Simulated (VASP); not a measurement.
# CsH (Fm-3m) in VASP: relaxation of cell and atoms with r2SCAN

Aim: the relaxation of cell and atoms of CsH with r2SCAN.

Program: VASP 6.6.1. These are calculated values, not measurements. Logs are shortened: lines on timing, memory, paths and dates and some standing lists are left out, and cuts for length are marked.

**1. The structure**

Symmetry: Fm-3m, No. 225, cubic system. The conventional cell has a = 6.376 Å, b = 6.376 Å, c = 6.376 Å, α = 90.00°, β = 90.00°, γ = 90.00°. Cs (site symmetry m-3m) is surrounded by 6 H at 3.19 Å. Around H (site symmetry m-3m) lie 6 Cs at 3.19 Å.

**2. Relaxation of cell and atoms, r2SCAN**

Contents of INCAR:

```
  PREC = Accurate
  ENCUT = 600
  EDIFF = 1E-6
  ISMEAR = 0
  SIGMA = 0.02
  LREAL = F
  LASPH = T
  NELM = 100
  ALGO = Normal
  ISIF = 3
  LWAVE = F
  LCHARG = F
  METAGGA = R2SCAN
  LMIXTAU = T
  IBRION = 2
  NSW = 60
  EDIFFG = -0.01
```

Contents of KPOINTS:

```
Automatic mesh
0
Gamma
  6 6 6
```

Contents of POSCAR:

```
CsH
1.0
    0.0000000000      3.1880000000      3.1880000000
    3.1880000000      0.0000000000      3.1880000000
    3.1880000000      3.1880000000      0.0000000000
Cs H
1 1
Direct
    0.0000000000      0.0000000000      0.0000000000
    0.5000000000      0.5000000000      0.5000000000
```

Potentials or basis: VASP PAW PBE potentials, release 64 (Cs_sv, H).

Command:

```bash
> cat potpaw_PBE.64/Cs_sv/POTCAR potpaw_PBE.64/H/POTCAR > POTCAR
> mpirun -np 1 vasp_std > vasp.out
```

OUTCAR:

```text
PREC = Accurate
   ENCUT = 600
   EDIFF = 1E-6
   ISMEAR = 0
   LREAL = F
   LASPH = T
   NELM = 100
   ISIF = 3
   METAGGA = R2SCAN
   IBRION = 2
   NSW = 60
   EDIFFG = -0.01

 ion  position               nearest neighbor table
   1  0.000  0.000  0.000-
   2  0.500  0.500  0.500-

  LATTYP: Found a face centered cubic cell.
 ALAT       =     6.3760000000

  Lattice vectors:

 A1 = (   0.0000000000,   3.1880000000,   3.1880000000)
 A2 = (   3.1880000000,   0.0000000000,   3.1880000000)
 A3 = (   3.1880000000,   3.1880000000,   0.0000000000)

Analysis of symmetry for initial positions (statically):
=====================================================================
 Subroutine PRICEL returns:
 Original cell was already a primitive cell.

 Routine SETGRP: Setting up the symmetry group for a
 face centered cubic supercell.

 Subroutine GETGRP returns: Found 48 space group operations
 (whereof 48 operations were pure point group operations)
 out of a pool of 48 trial point group operations.

The static configuration has the point symmetry O_h .

Analysis of symmetry for dynamics (positions and initial velocities):
=====================================================================
 Subroutine PRICEL returns:
 Original cell was already a primitive cell.

 Routine SETGRP: Setting up the symmetry group for a
 face centered cubic supercell.

 Subroutine GETGRP returns: Found 48 space group operations
 (whereof 48 operations were pure point group operations)
 out of a pool of 48 trial point group operations.

The dynamic configuration has the point symmetry O_h .

 Subroutine INISYM returns: Found 48 space group operations
 (whereof 48 operations are pure point group operations),
 and found     1 'primitive' translations

----------------------------------------------------------------------------------------

                                     Primitive cell

  volume of cell :      64.8015

  direct lattice vectors                    reciprocal lattice vectors
     0.000000000  3.188000000  3.188000000    -0.156838143  0.156838143  0.156838143
     3.188000000  0.000000000  3.188000000     0.156838143 -0.156838143  0.156838143
     3.188000000  3.188000000  0.000000000     0.156838143  0.156838143 -0.156838143

  length of vectors
     4.508512837  4.508512837  4.508512837     0.271651632  0.271651632  0.271651632

  position of ions in fractional coordinates (direct lattice)
     0.000000000  0.000000000  0.000000000
     0.500000000  0.500000000  0.500000000

  ion indices of the primitive-cell ions
   primitive index   ion index
                 1           1
                 2           2

[... 57 lines left out ...]
   LNONCOLLINEAR =      F non collinear calculations
   LSORBIT =      F    spin-orbit coupling
   LASPH  =      T    aspherical Exc in radial PAW
   ENCUT  =  600.0 eV  44.10 Ry    6.64 a.u.   9.00  9.00  9.00*2*pi/ulx,y,z
   NELM   =    100;   NELMIN=  2; NELMDL= -5     # of ELM steps
   EDIFF  = 0.1E-05   stopping-criterion for ELM
   LREAL  =      F    real-space projection
   EDIFFG = -.1E-01   stopping-criterion for IOM
   NSW    =     60    number of steps for IOM
   IBRION =      2    ionic relax: 0-MD 1-quasi-New 2-CG
   NFREE  =      1    steps in history (QN), initial steepest desc. (CG)
   ISIF   =      3    stress and relaxation
   ISYM   =      2    0-nonsym 1-usesym 2-fastsym
   POTIM  = 0.5000    time-step for ionic-motion
   TEBEG  =    0.0;   TEEND  =   0.0 temperature during run
   PSTRESS=    0.0 pullay stress
   NELECT =      10.0000    total number of electrons
   NUPDOWN=      -1.0000    fix difference up-down
   EMIN   =  10.00;   EMAX   =-10.00  energy-range for DOS
   EFERMI =   0.00;   METHOD = LEGACY
   ISMEAR =     0;   SIGMA  =   0.02  broadening in eV -4-tet -1-fermi 0-gaus
   EFERMI_NEDOS =   21; number of points for ismear=-14 and -15
   IALGO  =     38    algorithm
   IMIX   =      4    mixing-type and parameters
     AMIX     =   0.40;   BMIX     =  1.00
     AMIX_MAG =   1.60;   BMIX_MAG =  1.00
  volume/ion in A,a.u.               =      32.40       218.65
  Fermi-wavevector in a.u.,A,eV,Ry     =   0.878105  1.659378 10.491026  0.771069
  Thomas-Fermi vector in A             =   1.998146
   LORBIT       =      0    0 simple, 1 ext, 2 COOP (PROOUT), +10 PAW based schemes
   METAGGA = R2SCAN    functional components
   LHFCALC =     F    Hartree Fock is set to
   AEXX    =    0.0000 exact exchange contribution
   IVDW    =     0    specifies the selected vdW correction
   LEPSILON=     F    determine dielectric tensor
   LRPA    =     F    only Hartree local field effects (RPA)
 conjugate gradient relaxation of ions
 non-spin polarized calculation
 Gauss-broadening in eV      SIGMA  =   0.02
  energy-cutoff  :      600.00
  volume of cell :       64.80
 maximum number of plane-waves:      2200
   NGX = 17   NGY = 17   NGZ = 17

--------------------------------------- Ionic step        1  -------------------------------------------

 number of electron      10.0000000 magnetization

 number of electron       9.9999999 magnetization

 Free energy of the ion-electron system (eV)
  ---------------------------------------------------
  ext. energy  EPLUGINS =         0.00000000
  ---------------------------------------------------
  free energy    TOTEN  =       -28.98869566 eV

  energy without entropy =      -28.98869566  energy(sigma->0) =      -28.98869566

 E-fermi :  -0.0248     XC(G=0):  -7.5572

 val. band max:       -0.1130943975   @ k =   0.5000   0.0000   0.0000
 cond. band min:       2.5504058043   @ k =   0.5000   0.0000   0.0000
 fundamental gap:      2.6635002018
 Fermi energy:        -0.0247894315

 k-point     1 :       0.0000    0.0000    0.0000
  band No.  band energies     occupation
      1     -22.1860      2.00000
      2      -8.2712      2.00000
      3      -8.2712      2.00000
      4      -8.2712      2.00000
      5      -1.7625      2.00000
      6       5.5768      0.00000
      7       5.5768      0.00000
      8       5.5768      0.00000
      9       6.2225      0.00000
[... 249 lines left out ...]
--------------------------------------- Ionic step        3  -------------------------------------------

 number of electron       9.9999999 magnetization

 Free energy of the ion-electron system (eV)
  ---------------------------------------------------
  ext. energy  EPLUGINS =         0.00000000
  ---------------------------------------------------
  free energy    TOTEN  =       -28.98877141 eV

  energy without entropy =      -28.98877141  energy(sigma->0) =      -28.98877141

 E-fermi :   0.0168     XC(G=0):  -7.5271

 val. band max:       -0.1489807042   @ k =   0.5000   0.0000   0.0000
 cond. band min:       2.5232147669   @ k =   0.5000   0.0000   0.0000
 fundamental gap:      2.6721954711
 Fermi energy:         0.0168182530

 k-point     1 :       0.0000    0.0000    0.0000
  band No.  band energies     occupation
      1     -22.2189      2.00000
      2      -8.3118      2.00000
      3      -8.3118      2.00000
      4      -8.3118      2.00000
      5      -1.7827      2.00000
      6       5.5415      0.00000
      7       5.5415      0.00000
      8       5.5415      0.00000
      9       6.1585      0.00000
[... 207 lines left out ...]
  FREE ENERGIE OF THE ION-ELECTRON SYSTEM (eV)
  ---------------------------------------------------
  free  energy   TOTEN  =       -28.9887714149 eV

  energy  without entropy=      -28.9887714149  energy(sigma->0) =      -28.98877141

 reached required accuracy - stopping structural energy minimisation
```

Wall time 1.7 min (1 thread of Intel Xeon Platinum 8259CL at 2.50GHz (Skylake/Cascade Lake), shared host); peak memory 0.23 GiB.

What came out:

```yaml
Free_energy: -28.9888 eV
Relaxed_volume: 32.65 Å³/atom
Relaxed_cell: a = 4.520 Å, b = 4.520 Å, c = 4.520 Å, α = 60.00°, β = 60.00°, γ = 60.00°
Space_group_after_relaxing_to_0.05_Å: Fm-3m (No. 225)
Energy_gained_by_relaxing: 0.0 meV/atom
Ionic_steps: 3
Pressure_after_relaxing: 0.0 GPa
Band_gap_on_the_k_mesh: 2.67 eV, direct
```

Final structure:
```
Cs H
1.0
     0.00000    3.19606    3.19606
     3.19606    0.00000    3.19606
     3.19606    3.19606    0.00000
Cs H
1 1
Direct
  0.00000 0.00000 0.00000
  0.50000 0.50000 0.50000
```

Levels at points of the mesh, in eV from the valence-band top:
```
           k point  band 1  band 2  band 3  band 4  band 5  band 6  band 7  band 8  band 9
(0.00, 0.00, 0.00)  -22.07   -8.16   -8.16   -8.16   -1.63    5.69    5.69    5.69    6.31
(0.50, 0.00, 0.00)  -21.99   -8.98   -8.25   -8.25    0.00    2.67    5.26    5.26    7.76
(0.50, 0.50, 0.00)  -21.97   -8.86   -8.43   -8.43   -1.13    3.52    6.05    8.60    8.95
```

Caveat: the PAW data sets were made with another functional, which shifts forces and pressure a little; spin-orbit coupling is left out, which moves the levels of the heavy elements. r2SCAN opens gaps a little over a GGA but as a rule still falls short of measured ones.

**3. For comparison**

An earlier run on the cell as given: functional PBEsol; potentials or basis VASP PAW PBE potentials, release 64 (Cs_sv, H); cutoff 520 eV; k mesh 7 × 7 × 7; occupations fermi-dirac, width 0.05 eV; no spin polarisation.

- Pressure: -0.5 GPa
- Band gap on the k mesh: 2.39 eV, direct
